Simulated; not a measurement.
# Single run: K$_{2}$NiO$_{2}$

Launch command:

```bash
dft run input.yaml --threads 1 --pin off --max-ram 2560MiB --backend cpu --events-out ev --progress --plain --runs-dir out
```

The input file (plane waves):

```yaml
crystal:
  lattice:
    - [0.0, 3.923811, 0.0]
    - [3.923811, 0.0, 0.0]
    - [1.961905, 1.961905, -6.372123]
  atoms:
    - { symbol: K, position: [0.6574, 0.6574, 0.6852] }
    - { symbol: K, position: [0.3426, 0.3426, 0.3148] }
    - { symbol: Ni, position: [0.0, 0.0, 0.0] }
    - { symbol: O, position: [0.8686, 0.8686, 0.2628] }
    - { symbol: O, position: [0.1314, 0.1314, 0.7372] }
  symmetry: { tolerance: 0.0003 }
kpoints:
  mp_grid: { grid: [5, 5, 5], shift: [0, 0, 0] }
magnetization:
  spin_polarized: false
scf:
  occupations: { method: fixed }
  max_iter: 50
hamiltonian:
  pseudopotentials: { kind: paw }
  xc: pbe
basis:
  ecutwfc: 420
output:
  forces: true
  stress: true
  eigenvalues: true
```

Origin of the cell: a database entry, scaled a little.

Output (shortened):

```
SCF iter   1: F=—  HF=-10050.301658 eV  Δρ=4.43e-3  dr2=1.37e-2  defer=54
SCF iter   2: F=—  HF=-10050.308054 eV  Δρ=9.23e-3  dr2=6.29e-2  defer=55
SCF iter   3: F=—  HF=-10050.301831 eV  Δρ=7.22e-4  dr2=3.13e-4  defer=54
SCF iter   4: F=—  HF=-10050.302151 eV  Δρ=6.61e-4  dr2=3.72e-4  defer=54
SCF iter   5: F=—  HF=-10050.302141 eV  Δρ=1.41e-4  dr2=1.78e-5  defer=49
SCF iter   6: F=—  HF=-10050.302188 eV  Δρ=8.88e-5  dr2=6.85e-6  defer=18
SCF iter   7: F=—  HF=-10050.302191 eV  Δρ=2.50e-5  dr2=5.24e-7  defer=19
SCF iter   8: F=-10050.302191 eV  HF=-10050.302191 eV  Δρ=7.33e-6  dr2=4.21e-8
WARN: a fill by count may have filled part of one level: at k-index 1 the highest filled band, 5.548394 eV, and the lowest empty band, 5.548394 eV, stand 3.553e-15 eV apart, within the solve's uncertainty, 3.162e-4 eV. […]
SCF 1 converged in 8 iterations: F = -10050.302191 eV  dr2 = 4.21e-8
SCF converged after 8 iterations
Free energy (F): -10050.302191 eV
Harris-Foulkes:  -10050.302191 eV  (|F-HF|=2.04e-8)
Internal energy: -10050.302191 eV  (E = F + TS)
E sigma→0 (E₀):  -10050.302191 eV
[… 17 lines left out …]
  atom   1  K     -0.000000    -0.000000    -0.243283
  atom   2  K      0.000000     0.000000     0.243283
  atom   3  Ni     0.000000     0.000000     0.000000
  atom   4  O     -0.000000    -0.000000    -0.762584
  atom   5  O      0.000000     0.000000     0.762584
  max |Σ_I F_I| component: 3.33e-16 eV/Å
--- Stress (GPa, compression-positive) ---
        1.157495       0.000000       0.000000
        0.000000       1.157495       0.000000
        0.000000       0.000000       5.046753
  P = ⅓ Tr σ = 2.4539 GPa (24.539 kbar)
```

**Question.** Why shouldn't this run be trusted?

**Answer.** It holds fixed occupations whatever the gap: `scf.occupations` typed as { method: fixed }. Self-consistency was reached. Its numbers aren't properties of the system.

Time: 4.2 s of wall time on 1 CPU thread(s) of a shared host, from the program's own first density.
